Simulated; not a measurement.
# MnSe (F-43m): further runs

The runs below take MnSe through band structure, single point, equation of state, with r2SCAN, PBEsol.

Everything below comes from runs of the program. Logs are shortened: lines on timing, memory, paths and dates and some standing lists are left out, and cuts for length are marked.

### Step 1. Starting point

Symmetry: F-43m, No. 216, cubic system. Conventional cell: a = 5.820 Å, b = 5.820 Å, c = 5.820 Å, α = 90.00°, β = 90.00°, γ = 90.00°. Around Se (site symmetry -43m) lie 4 Mn at 2.52 Å. Mn (site symmetry -43m) has 4 Se at 2.52 Å as nearest neighbours.

### Step 2. Band structure, r2SCAN, collinear spin, ferromagnetic start

File input.yaml:

```yaml
crystal:
  lattice:
    - [0.0, 2.91, 2.91]
    - [2.91, 0.0, 2.91]
    - [2.91, 2.91, 0.0]
  atoms:
    - { symbol: Se, position: [0.75, 0.75, 0.75] }
    - { symbol: Mn, position: [0.0, 0.0, 0.0], spin: 4.0 }
hamiltonian:
  xc: r2scan
  pseudopotentials: { kind: paw }
magnetization:
  spin_polarized: true
kpoints:
  mp_grid: { grid: [8, 8, 8] }
  band_path:
    path:
      - [[0.0, 0.0, 0.0], [0.5, 0.0, 0.5], [0.5, 0.25, 0.75], [0.375, 0.375, 0.75], [0.0, 0.0, 0.0], [0.5, 0.5, 0.5], [0.625, 0.25, 0.625], [0.5, 0.25, 0.75], [0.5, 0.5, 0.5], [0.375, 0.375, 0.75]]
      - [[0.625, 0.25, 0.625], [0.5, 0.0, 0.5]]
    npoints: 14
scf:
  occupations: { method: fermi_dirac, width: 0.05 }
  n_extra_bands: 6
output:
  forces: true
  stress: true
  eigenvalues: true
  fatbands: false
  write_density: true
  write_potential: true
  elf: true
  volumetric_format: npy
```

Potentials or basis: built-in PAW.

The run is started by

```sh
$ dft run input.yaml --threads 2 --pin off --max-ram 5632MiB --backend cpu --events-out ev --progress --plain --runs-dir out
```

Log:

```text
Warning: RAYON_NUM_THREADS=2 ignored (pool sized by the plan → 2); use --threads N
scf.n_extra_bands = 6 over 16 filled bands (N_el = 31.0): the run solves 22 bands
Engine: dft, aarch64-unknown-linux-gnu
Pseudopotentials: kind: paw
Pseudopotential: Se, paw, valence charge 16, recommended cutoff 500 eV (meta_gga), Se.paw
Pseudopotential: Mn, paw, valence charge 15, recommended cutoff 500 eV (meta_gga), Mn.paw
Functional definition: r2SCAN
  parameter k0 = 0.174
  parameter k1 = 0.065
  parameter a1 = 4.9479
  exchange = r2scan_x(k0 = k0, k1 = k1, a1 = a1)
  correlation = r2scan_c
Crystal: 2 atoms, lattice volume = 49.284 Å³
Basis set: ecut = 500 eV, 1243 PW (Γ), exchange–correlation on 128×128×128 points (64 copies of the dense FFT grid, shifted against one another)
Bands: 22, of which v1, the nominal top of the filled ones, is band 16 counted from 1 (15 counted from 0)
Symmetry: 24 space group operations
Space group: F-43m (ITA 216), of the structure as read, at distance tolerance 3.7e-5 Å
Magnetic group: BNS 216.74 (UNI 1576), of the structure as read, at distance tolerance 3.7e-5 Å
k-points: 29 of 512 (time reversal used)
Non-local potential: Se, projectors of the file, l = 0: 2, l = 1: 2, l = 2: 3, l = 3: 1
Non-local potential: Mn, projectors of the file, l = 0: 3, l = 1: 2, l = 2: 3, l = 3: 1
PAW form: soft (Blöchl's): semilocal exchange-correlation on the pseudo side does not see the compensation charge
PAW frozen core: Se, regenerated for the run's functional (the file was generated under x = pbe(κ = 0.804, μ = 0.2195149727645171), c = pbe(β = 0.06672455060314922))
PAW frozen core: Mn, regenerated for the run's functional (the file was generated under x = pbe(κ = 0.804, μ = 0.2195149727645171), c = pbe(β = 0.06672455060314922))
PAW one-centre angular grid: Se, 590 points (default); XC on 160 Gauss nodes
PAW one-centre angular grid: Mn, 590 points (default); XC on 160 Gauss nodes
Initial density: superposition of atomic densities (chi_scale 0.1, normalization cell, long waves kept (reshape's long-wave potential 0.00 eV rms))
Starting moments: Σ|m| = 4 μB on 1 of 2 sites
Initial wavefunctions: pseudopotential atomic-orbital guess
Functional: x = r2scan, c = r2scan; τ floored in thin density (d = 2e-4 eV/Å³)
SCF iter   1: F=—  HF=-9384.208590 eV  |F-HF|=—  |Δ(HF+E_count)|=         —  Δρ=9.59e-2 (↑9.59e-2 ↓2.79e-2)  dr2=6.76e0  dr2_τ=1.52e-2  dr2_m=7.10e-1  M=4.652 μB ∫|m|=4.657 μB  β_m=1.00  ethr=3.10e-3  ⟨swp⟩=5.5  Hψ=5261  notcnv=0
Mixer restart at iter 1: flushing history
preconditioner: auto → Kerker (q_TF=auto, 2.525 Å⁻¹)  [metal: Δε(μ)=0.064 eV  Ē_g=9.506 eV  σ=0.050 eV  W_gap=0.29  n_scr=14 (ndim 8)  ℏωp=19.1 eV  f_vac=0.036  D(μ)=1.96/eV (n_scr^D=14)]
spin=Collinear: Kerker preconditioning applied to the charge; magnetization (m = ρ↑ − ρ↓) channel mixes plain (no charge-response kernel on spin).
SCF iter   2: F=—  HF=-9383.618506 eV  |F-HF|=—  |Δ(HF+E_count)|=   5.90e-1  Δρ=2.98e-2 (↑2.98e-2 ↓2.68e-2)  dr2=1.88e0  dr2_τ=1.73e-2  dr2_m=6.14e-3  M=4.857 μB ∫|m|=4.863 μB  β_m=1.00  ethr=3.10e-3  ⟨swp⟩=2.8  Hψ=3130  notcnv=0  defer=37  κ⁻¹=1.0e0(r=1)
SCF iter   3: F=—  HF=-9383.736605 eV  |F-HF|=—  |Δ(HF+E_count)|=   1.18e-1  Δρ=1.13e-2 (↑1.13e-2 ↓1.12e-2)  dr2=3.02e-1  dr2_τ=7.65e-4  dr2_m=1.30e-3  M=4.986 μB ∫|m|=4.992 μB  β_m=1.00  ethr=3.10e-3  ⟨swp⟩=2.6  Hψ=2308  notcnv=0  defer=41  κ⁻¹=6.0e-2(r=2)
SCF iter   4: F=—  HF=-9383.797107 eV  |F-HF|=—  |Δ(HF+E_count)|=   6.05e-2  Δρ=8.03e-3 (↑7.15e-3 ↓8.03e-3)  dr2=9.88e-2  dr2_τ=1.08e-3  dr2_m=5.61e-4  M=4.999 μB ∫|m|=5.004 μB  β_m=1.00  ethr=9.73e-4  ⟨swp⟩=2.4  Hψ=1943  notcnv=0  defer=42  κ⁻¹=3.0e-3(r=3)
SCF iter   5: F=—  HF=-9383.838827 eV  |F-HF|=—  |Δ(HF+E_count)|=         —  Δρ=3.10e-3 (↑2.64e-3 ↓3.10e-3)  dr2=2.17e-2  dr2_τ=1.34e-4  dr2_m=6.65e-4  M=5.000 μB ∫|m|=5.002 μB  β_m=1.00  ethr=3.19e-4  ⟨swp⟩=2.6  Hψ=2879  notcnv=0  defer=42
Mixer restart at iter 5: flushing history
SCF iter   6: F=—  HF=-9383.840692 eV  |F-HF|=—  |Δ(HF+E_count)|=   1.87e-3  Δρ=2.61e-3 (↑2.61e-3 ↓2.24e-3)  dr2=1.68e-2  dr2_τ=6.77e-5  dr2_m=3.50e-5  M=5.000 μB ∫|m|=5.003 μB  β_m=1.00  ethr=7.01e-5  ⟨swp⟩=1.7  Hψ=1519  notcnv=0  defer=42  κ⁻¹=1.0e0(r=1)
SCF iter   7: F=—  HF=-9383.843585 eV  |F-HF|=—  |Δ(HF+E_count)|=   2.89e-3  Δρ=1.72e-3 (↑1.32e-3 ↓1.72e-3)  dr2=6.48e-3  dr2_τ=4.87e-5  dr2_m=3.98e-5  M=5.000 μB ∫|m|=5.003 μB  β_m=1.00  ethr=5.43e-5  ⟨swp⟩=2.0  Hψ=1597  notcnv=0  defer=42  κ⁻¹=4.2e-1(r=2)
SCF iter   8: F=—  HF=-9383.843659 eV  |F-HF|=—  |Δ(HF+E_count)|=   7.39e-5  Δρ=1.04e-3 (↑1.04e-3 ↓5.62e-4)  dr2=7.27e-4  dr2_τ=4.14e-6  dr2_m=5.90e-5  M=5.000 μB ∫|m|=5.002 μB  β_m=1.00  ethr=2.09e-5  ⟨swp⟩=2.0  Hψ=1995  notcnv=0  defer=42  κ⁻¹=1.8e-2(r=3)
SCF iter   9: F=—  HF=-9383.844303 eV  |F-HF|=—  |Δ(HF+E_count)|=   6.44e-4  Δρ=8.27e-4 (↑8.27e-4 ↓5.62e-4)  dr2=6.89e-4  dr2_τ=3.14e-6  dr2_m=1.60e-5  M=5.000 μB ∫|m|=5.002 μB  β_m=1.00  ethr=2.34e-6  ⟨swp⟩=1.0  Hψ=1276  notcnv=0  defer=42  κ⁻¹=3.1e-4(r=4)
SCF iter  10: F=—  HF=-9383.845393 eV  |F-HF|=—  |Δ(HF+E_count)|=   1.09e-3  Δρ=3.39e-4 (↑3.39e-4 ↓1.82e-4)  dr2=1.84e-4  dr2_τ=7.55e-7  dr2_m=6.46e-6  M=5.000 μB ∫|m|=5.003 μB  β_m=1.00  ethr=2.22e-6  ⟨swp⟩=1.9  Hψ=1537  notcnv=0  defer=42  κ⁻¹=1.1e-4(r=5)
SCF iter  11: F=—  HF=-9383.845378 eV  |F-HF|=—  |Δ(HF+E_count)|=   1.51e-5  Δρ=1.59e-4 (↑1.47e-4 ↓1.59e-4)  dr2=5.30e-5  dr2_τ=7.62e-7  dr2_m=5.91e-7  M=5.000 μB ∫|m|=5.002 μB  β_m=1.00  ethr=5.93e-7  ⟨swp⟩=2.4  Hψ=1767  notcnv=0  defer=42  κ⁻¹=8.1e-5(r=6)
SCF iter  12: F=—  HF=-9383.845367 eV  |F-HF|=—  |Δ(HF+E_count)|=   1.08e-5  Δρ=9.32e-5 (↑6.44e-5 ↓9.32e-5)  dr2=1.13e-5  dr2_τ=1.81e-7  dr2_m=1.95e-7  M=5.000 μB ∫|m|=5.002 μB  β_m=1.00  ethr=1.71e-7  ⟨swp⟩=2.5  Hψ=2071  notcnv=0  defer=42  κ⁻¹=8.1e-5(r=7)
SCF iter  13: F=—  HF=-9383.845373 eV  |F-HF|=—  |Δ(HF+E_count)|=   6.19e-6  Δρ=3.29e-5 (↑3.29e-5 ↓2.90e-5)  dr2=8.77e-7  dr2_τ=3.25e-8  dr2_m=7.84e-8  M=5.000 μB ∫|m|=5.002 μB  β_m=1.00  ethr=3.65e-8  ⟨swp⟩=2.0  Hψ=2001  notcnv=0  defer=42  κ⁻¹=3.6e-5(r=8)
SCF iter  14: F=—  HF=-9383.845375 eV  |F-HF|=—  |Δ(HF+E_count)|=   1.78e-6  Δρ=1.31e-5 (↑1.28e-5 ↓1.31e-5)  dr2=1.40e-7  dr2_τ=5.52e-9  dr2_m=2.28e-9  M=5.000 μB ∫|m|=5.002 μB  β_m=1.00  ethr=2.83e-9  ⟨swp⟩=2.0  Hψ=2069  notcnv=0  defer=42  κ⁻¹=4.1e-6(r=8)
SCF iter  15: F=—  HF=-9383.845376 eV  |F-HF|=—  |Δ(HF+E_count)|=   1.24e-6  Δρ=7.25e-6 (↑7.25e-6 ↓7.04e-6)  dr2=3.71e-8  dr2_τ=7.56e-10  dr2_m=2.39e-9  M=5.000 μB ∫|m|=5.002 μB  β_m=1.00  ethr=4.53e-10  ⟨swp⟩=2.0  Hψ=2181  notcnv=0  defer=42  κ⁻¹=1.3e-6(r=8)
SCF iter  16: F=—  HF=-9383.845377 eV  |F-HF|=—  |Δ(HF+E_count)|=   4.21e-7  Δρ=4.63e-6 (↑4.63e-6 ↓2.82e-6)  dr2=1.23e-8  dr2_τ=1.71e-10  dr2_m=8.22e-10  M=5.000 μB ∫|m|=5.002 μB  β_m=1.00  ethr=1.20e-10  ⟨swp⟩=2.0  Hψ=2181  notcnv=0  defer=42  κ⁻¹=7.1e-6(r=8)
SCF iter  17: F=-9383.845377 eV  HF=-9383.845377 eV  |F-HF|=4.22e-9  |Δ(HF+E_count)|=   6.11e-8  Δρ=2.56e-6 (↑2.56e-6 ↓1.79e-6)  dr2=5.97e-9  dr2_τ=7.39e-11  dr2_m=3.71e-10  M=5.000 μB ∫|m|=5.002 μB  ethr=3.95e-11  ⟨swp⟩=7.2  Hψ=7142  notcnv=0
SCF 1 converged in 17 iterations: F = -9383.845377 eV  dr2 = 5.97e-9
this state was not tested for a lower state beside it, because the mixer in use, unlike msr1, does not test its closes by its own steps (another_mixer; see scf.mixing.algorithm and scf.lower_state_search)
NSCF: frozen V_eff on 142 k-points
SCF converged after 17 iterations
Magnetization: 4.9999 μB (17.9999 up, 13.0001 down)
Absolute magnetization: 5.0000 μB (∫|ρ↑−ρ↓|, with the PAW one-centre terms)
Spin contamination: 0.0157 ħ² per cell (⟨S²⟩ above its minimum at these occupations)
Per-site moments (μB) at R_I (Å): [(0.07815601279462996, 1.0395552440677456), (4.368154031662856, 1.0395552440677456)]
Free energy (F): -9383.845377 eV
Harris-Foulkes:  -9383.845377 eV  (|F-HF|=4.22e-9)
Internal energy: -9383.845325 eV  (E = F + TS)
E sigma→0 (E₀):  -9383.845351 eV
Entropy (-TS):   -0.000052 eV (-0.026 meV/atom)
Fermi energy:    8.458815 eV
--- Per-component energies (eV) ---
  E_band       = -765.666548
  E_kinetic    = 417.968932
  E_local      = -5135.541552  (includes V_loc(G=0)·N_el)
  E_nonlocal   = -341.147013
  E_hartree    = 2329.402968
  E_xc         = -205.709773
  E_vxc        = -263.685090  (∫ρ·V_xc dr)
  E_paw        = -3242.419325  (= ΣΔE_a)
  E_vpaw       = -118.140743  (= ΣTr[D̂ρ^β])
  E_aug_tail   = -0.000221  (compensation charges beyond the density's cutoff)
  E_vtau       = 16.076020  (kinetic-family band-sum trace: ∫τ·v_τ [+ j·A + Jᵃ·Aᵃ] dr)
  E_ewald      = -3204.351529
  E_core_change = -2.047813  (= ΣΔE_core)
  E_smearing   = -0.000052  (= −TS)
  E_closure    = 0.000000  (closes the sum)
  Σ components = -9383.845377   (vs F -9383.845377, Δ=0.00e0)
--- Forces (eV/Å), atoms counted from 1 ---
  atom   1  Se     0.00000000    -0.00000000    -0.00000000
  atom   2  Mn    -0.00000000     0.00000000     0.00000000
  max |Σ_I F_I| component: 1.30e-16 eV/Å
--- Stress (GPa, compression-positive) ---
        3.257589       0.000000       0.000000
       -0.000000       3.257589       0.000000
       -0.000000       0.000000       3.257589
  P = ⅓ Tr σ = 3.2576 GPa (32.576 kbar)
--- Band table (eV; the first three rows and the last of 58) ---
  k-point 0 ↑: bands = ["-77.6157", "-45.1018", "-45.1018", "-45.1018", "-40.2885", "-40.2885", "-40.2885", "-40.2829", "-40.2829", "-6.3261", "3.0097", "3.0097", "3.0097", "4.3026", "4.3026", "8.2289", "8.2289", "8.2289", "9.1314", "13.9298", "13.9298", "13.9298"]
  k-point 1 ↑: bands = ["-77.6157", "-45.1020", "-45.1018", "-45.1018", "-40.2886", "-40.2885", "-40.2885", "-40.2829", "-40.2829", "-6.2420", "2.9089", "3.0456", "3.0456", "4.2974", "4.2974", "7.2112", "8.0606", "8.0606", "10.0119", "13.8381", "14.1728", "14.1728"]
  k-point 2 ↑: bands = ["-77.6156", "-45.1025", "-45.1019", "-45.1019", "-40.2889", "-40.2885", "-40.2885", "-40.2829", "-40.2829", "-6.0275", "2.6827", "3.1265", "3.1265", "4.3039", "4.3039", "5.9186", "7.6819", "7.6819", "10.7605", "14.1778", "14.4983", "14.4983"]
  k-point 28 ↓: bands = ["-71.3926", "-40.2695", "-40.2694", "-40.2672", "-40.2613", "-40.2611", "-38.9002", "-38.8965", "-38.8962", "-5.2686", "3.8343", "3.9613", "4.7749", "8.8571", "9.5422", "10.1401", "10.3708", "10.8739", "14.5557", "15.9465", "15.9679", "16.4889"]
```

It took 25 s on 2 threads of Arm Neoverse V2, shared host; peak memory 0.54 GiB.

Results:

```
Free energy             : -9383.8454 eV
Pressure                : 3.3 GPa
Band gap on the k mesh  : 0.52 eV, indirect (least direct gap 0.90 eV)
Band gap along the path : 0.52 eV, indirect (least direct gap 0.90 eV)
Net moment              : 5.00 μB per cell
Absolute moment         : 5.00 μB per cell
Site moments            : Se +0.08; Mn +4.37 μB
```

Levels at the corners of the path, in eV from the valence-band top:
Spin up:
| point | band 15 | band 16 | band 17 | band 18 | band 19 | band 20 | band 21 | band 22 |
| --- | --- | --- | --- | --- | --- | --- | --- | --- |
| Γ | -3.93 | 0.00 | 0.00 | 0.00 | 0.90 | 5.70 | 5.70 | 5.70 |
| X | -3.78 | -3.38 | -2.59 | -2.59 | 2.51 | 3.98 | 9.74 | 10.88 |
| W | -3.64 | -3.41 | -3.37 | -2.36 | 4.70 | 5.91 | 6.47 | 7.21 |
| K | -3.86 | -3.51 | -2.89 | -2.07 | 3.40 | 5.45 | 8.37 | 8.66 |
| Γ | -3.93 | 0.00 | 0.00 | 0.00 | 0.90 | 5.70 | 5.70 | 5.70 |
| L | -3.85 | -3.66 | -1.06 | -1.06 | 2.71 | 6.13 | 6.13 | 7.21 |
| U | -3.86 | -3.51 | -2.89 | -2.07 | 3.40 | 5.45 | 8.37 | 8.66 |
| W | -3.64 | -3.41 | -3.37 | -2.36 | 4.70 | 5.91 | 6.47 | 7.21 |
| L | -3.85 | -3.66 | -1.06 | -1.06 | 2.71 | 6.13 | 6.13 | 7.21 |
| K | -3.86 | -3.51 | -2.89 | -2.07 | 3.40 | 5.45 | 8.37 | 8.66 |
| U | -3.86 | -3.51 | -2.89 | -2.07 | 3.40 | 5.45 | 8.37 | 8.66 |
| X | -3.78 | -3.38 | -2.59 | -2.59 | 2.51 | 3.98 | 9.74 | 10.88 |
Spin down:
```csv
point,band 9,band 10,band 11,band 12,band 13,band 14,band 15,band 16,band 17,band 18
Γ,-47.12,-14.30,-3.06,-3.06,-3.06,1.59,1.59,2.19,3.77,3.77
X,-47.13,-13.50,-5.10,-3.29,-3.29,0.52,1.48,2.00,2.00,2.01
W,-47.13,-13.50,-4.39,-4.27,-3.45,0.63,1.31,1.91,2.14,2.65
K,-47.12,-13.52,-4.71,-4.06,-3.19,0.70,1.53,1.66,2.31,2.44
Γ,-47.12,-14.30,-3.06,-3.06,-3.06,1.59,1.59,2.19,3.77,3.77
L,-47.12,-13.70,-5.22,-3.04,-3.04,1.55,1.70,1.70,2.70,2.70
U,-47.12,-13.52,-4.71,-4.06,-3.19,0.70,1.53,1.66,2.31,2.44
W,-47.13,-13.50,-4.39,-4.27,-3.45,0.63,1.31,1.91,2.14,2.65
L,-47.12,-13.70,-5.22,-3.04,-3.04,1.55,1.70,1.70,2.70,2.70
K,-47.12,-13.52,-4.71,-4.06,-3.19,0.70,1.53,1.66,2.31,2.44
U,-47.12,-13.52,-4.71,-4.06,-3.19,0.70,1.53,1.66,2.31,2.44
X,-47.13,-13.50,-5.10,-3.29,-3.29,0.52,1.48,2.00,2.00,2.01
```

Caveat: the magnetic or orbital state may not be the lowest; a cell with one magnetic atom can't hold antiferromagnetic order, which such compounds often take; the PAW data sets come from PBE, with cores solved anew for the run's functional, which leaves a small shift of forces and pressure. r2SCAN opens gaps a little over a GGA but as a rule still falls short of measured ones.

### Step 3. Single point, r2SCAN, collinear spin, ferromagnetic start, 23.16 Å³/atom (volume scaled by 0.94)

File input.yaml:

```yaml
crystal:
  lattice:
    - [0.0, 2.8505955764, 2.8505955764]
    - [2.8505955764, 0.0, 2.8505955764]
    - [2.8505955764, 2.8505955764, 0.0]
  atoms:
    - { symbol: Se, position: [0.75, 0.75, 0.75] }
    - { symbol: Mn, position: [0.0, 0.0, 0.0], spin: 4.0 }
hamiltonian:
  xc: r2scan
  pseudopotentials: { kind: paw }
magnetization:
  spin_polarized: true
kpoints:
  mp_grid: { grid: [8, 8, 8] }
scf:
  occupations: { method: fermi_dirac, width: 0.05 }
output:
  forces: true
  stress: true
  eigenvalues: true
```

Potentials or basis: built-in PAW.

The run is started by

```sh
$ dft run input.yaml --threads 2 --pin off --max-ram 5632MiB --backend cpu --events-out ev --progress --plain --runs-dir out
```

Wall time 13 s (2 threads of Arm Neoverse V2, shared host); peak memory 0.5 GiB.

The run converged. Its results:

| Quantity | Value |
| --- | --- |
| Free energy | -9383.7430 eV |
| Pressure | 8.1 GPa |
| Band gap on the k mesh | 0.13 eV, indirect (least direct gap 0.94 eV) |
| Net moment | 4.99 μB per cell |
| Absolute moment | 4.99 μB per cell |
| Site moments | Se +0.09; Mn +4.30 μB |

Caveat: the magnetic or orbital state may not be the lowest; a cell with one magnetic atom can't hold antiferromagnetic order, which such compounds often take; the PAW data sets come from PBE, with cores solved anew for the run's functional, which leaves a small shift of forces and pressure.

### Step 4. Single point, r2SCAN, collinear spin, ferromagnetic start, 23.66 Å³/atom (volume scaled by 0.96)

Edit input.yaml of step 3 so:

```diff
@@ -2,5 +2,5 @@
   lattice:
-    - [0.0, 2.8505955764, 2.8505955764]
-    - [2.8505955764, 0.0, 2.8505955764]
-    - [2.8505955764, 2.8505955764, 0.0]
+    - [0.0, 2.8706708545, 2.8706708545]
+    - [2.8706708545, 0.0, 2.8706708545]
+    - [2.8706708545, 2.8706708545, 0.0]
   atoms:
```

The run is started by

```sh
$ dft run input.yaml --threads 2 --pin off --max-ram 5632MiB --backend cpu --events-out ev --progress --plain --runs-dir out
```

Run time: 12 s. Hardware: 2 threads of Arm Neoverse V2, shared host; peak memory 0.5 GiB.

It converged, with:

```yaml
Free_energy: -9383.7871 eV
Pressure: 6.3 GPa
Band_gap_on_the_k_mesh: 0.27 eV, indirect (least direct gap 0.93 eV)
Net_moment: 5.00 μB per cell
Absolute_moment: 5.00 μB per cell
Site_moments: Se +0.09; Mn +4.33 μB
```

Caveat: the magnetic or orbital state may not be the lowest; a cell with one magnetic atom can't hold antiferromagnetic order, which such compounds often take; the PAW data sets come from PBE, with cores solved anew for the run's functional, which leaves a small shift of forces and pressure.

### Step 5. Single point, r2SCAN, collinear spin, ferromagnetic start, 24.15 Å³/atom (volume scaled by 0.98)

Edit input.yaml of step 4 so:

```diff
@@ -2,5 +2,5 @@
   lattice:
-    - [0.0, 2.8706708545, 2.8706708545]
-    - [2.8706708545, 0.0, 2.8706708545]
-    - [2.8706708545, 2.8706708545, 0.0]
+    - [0.0, 2.8904692102, 2.8904692102]
+    - [2.8904692102, 0.0, 2.8904692102]
+    - [2.8904692102, 2.8904692102, 0.0]
   atoms:
```

The run is started by

```sh
$ dft run input.yaml --threads 2 --pin off --max-ram 5632MiB --backend cpu --events-out ev --progress --plain --runs-dir out
```

Run time: 12 s. Hardware: 2 threads of Arm Neoverse V2, shared host; peak memory 0.5 GiB.

Results (log left out):

| Property | Result |
| --- | --- |
| Free energy | -9383.8210 eV |
| Pressure | 4.7 GPa |
| Band gap on the k mesh | 0.40 eV, indirect (least direct gap 0.92 eV) |
| Net moment | 5.00 μB per cell |
| Absolute moment | 5.00 μB per cell |
| Site moments | Se +0.08; Mn +4.35 μB |

Caveat: the magnetic or orbital state may not be the lowest; a cell with one magnetic atom can't hold antiferromagnetic order, which such compounds often take; the PAW data sets come from PBE, with cores solved anew for the run's functional, which leaves a small shift of forces and pressure.

### Step 6. Single point, r2SCAN, collinear spin, ferromagnetic start, 24.64 Å³/atom

Edit input.yaml of step 5 so:

```diff
@@ -2,5 +2,5 @@
   lattice:
-    - [0.0, 2.8904692102, 2.8904692102]
-    - [2.8904692102, 0.0, 2.8904692102]
-    - [2.8904692102, 2.8904692102, 0.0]
+    - [0.0, 2.91, 2.91]
+    - [2.91, 0.0, 2.91]
+    - [2.91, 2.91, 0.0]
   atoms:
```

Potentials or basis: built-in PAW.

The run is started by

```sh
$ dft run input.yaml --threads 2 --pin off --max-ram 5632MiB --backend cpu --events-out ev --progress --plain --runs-dir out
```

It took 13 s on 2 threads of Arm Neoverse V2, shared host; peak memory 0.53 GiB.

It converged, with:

| Property | Result |
| --- | --- |
| Free energy | -9383.8454 eV |
| Pressure | 3.3 GPa |
| Band gap on the k mesh | 0.52 eV, indirect (least direct gap 0.90 eV) |
| Net moment | 5.00 μB per cell |
| Absolute moment | 5.00 μB per cell |
| Site moments | Se +0.08; Mn +4.37 μB |

Caveat: the magnetic or orbital state may not be the lowest; a cell with one magnetic atom can't hold antiferromagnetic order, which such compounds often take; the PAW data sets come from PBE, with cores solved anew for the run's functional, which leaves a small shift of forces and pressure.

(Continued in part 2 of 2.)
